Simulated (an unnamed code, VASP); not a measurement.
## One calculation of Te2Mo, two programs

INCAR

```
PREC = Accurate
ENCUT = 600
EDIFF = 1E-7
ISMEAR = -1
SIGMA = 0.05
LREAL = False
LASPH = True
NELM = 80
ALGO = Normal
ISIF = 3
LWAVE = False
LCHARG = False
GGA = RP
IBRION = 2
NSW = 40
EDIFFG = -0.01
```

Contents of KPOINTS:

```
regular mesh
0
Gamma
  9 9 2
```

File POSCAR:

```
Te2Mo
1.0
    3.5182000000      0.0000000000      0.0000000000
   -1.7591000000      3.0468505756      0.0000000000
    0.0000000000      0.0000000000     13.9736000000
Te Mo
4 2
Direct
    0.6666666667      0.3333333333      0.3790000000
    0.3333333333      0.6666666667      0.8790000000
    0.6666666667      0.3333333333      0.1210000000
    0.3333333333      0.6666666667      0.6210000000
    0.6666666667      0.3333333333      0.7500000000
    0.3333333333      0.6666666667      0.2500000000
```

input.yaml

```yaml
crystal:
  lattice:
    - [3.5182, 0.0, 0.0]
    - [-1.7591, 3.0468505756, 0.0]
    - [0.0, 0.0, 13.9736]
  atoms:
    - { symbol: Te, position: [0.6666666667, 0.3333333333, 0.379] }
    - { symbol: Te, position: [0.3333333333, 0.6666666667, 0.879] }
    - { symbol: Te, position: [0.6666666667, 0.3333333333, 0.121] }
    - { symbol: Te, position: [0.3333333333, 0.6666666667, 0.621] }
    - { symbol: Mo, position: [0.6666666667, 0.3333333333, 0.75] }
    - { symbol: Mo, position: [0.3333333333, 0.6666666667, 0.25] }
hamiltonian:
  xc: rpbe
  pseudopotentials: { kind: paw }
kpoints:
  mp_grid: { grid: [9, 9, 2] }
scf:
  occupations: { method: fermi_dirac, width: 0.05 }
output:
  forces: true
  stress: true
relax:
  f_tol: 0.01
  max_steps: 40
  cell: { stress_tol: 0.05 }
```

Alike in both runs: task relaxation of cell and atoms; functional RPBE; k mesh 9 × 9 × 2; occupations fermi-dirac, width 0.05 eV; no spin polarisation.

|  | VASP | unnamed code |
| --- | --- | --- |
| version | VASP 6.6.1 | unnamed code |
| potentials or method | VASP PAW PBE potentials, release 64 (Te, Mo_sv) | unnamed-code PAW |
| plane-wave cutoff (eV) | 600 | 420 |
| valence electrons in the cell | 52 | 92 |

The unnamed code gave:

- relaxed volume (Å³/atom): 35.75
- relaxed cell length with the largest relative difference (Å): 19.219
- energy change over the relaxation (meV/atom): -60

Problem. What did VASP give for the same quantities?

Solution. Relaxed volume (Å³/atom): 32.88; relaxed cell length with the largest relative difference (Å): 17.703; energy change over the relaxation (meV/atom): -56.

One of these differences is far larger than is usual between the two programs; its cause wasn't traced. The two sets of potentials don't hold the same shells in valence.

Caveats: the volume moved by over 15 %; this functional lacks dispersion, which binds the layers, so the pressure and a relaxed spacing across them are unreliable, and here the layers came unbound; the PAW data sets were made with another functional, which shifts forces and pressure a little (VASP); the volume moved by +32 % from the deposited cell, more than functionals usually miss (VASP). A k mesh can miss the band edges. Zero-point motion and thermal expansion aren't in these numbers.

Run times:

|  | VASP | unnamed code |
| --- | --- | --- |
| wall time | not given | 236 s |
| run on | 1 core | 2 threads |
| processor | AMD EPYC 9R45 (Zen 5) | Intel Xeon at 2.5 GHz (Skylake/Cascade Lake) |
| launch command | `mpirun -np 1 vasp_std > vasp.out` | `dft run input.yaml --threads 2 --pin off --max-ram 5632MiB --backend cpu --events-out ev --progress --plain --runs-dir out` |

Each run was timed once on a host shared with other jobs, which can slow it. The unnamed code's time covers its whole relaxation, of 19 steps. The unnamed code was a development build.
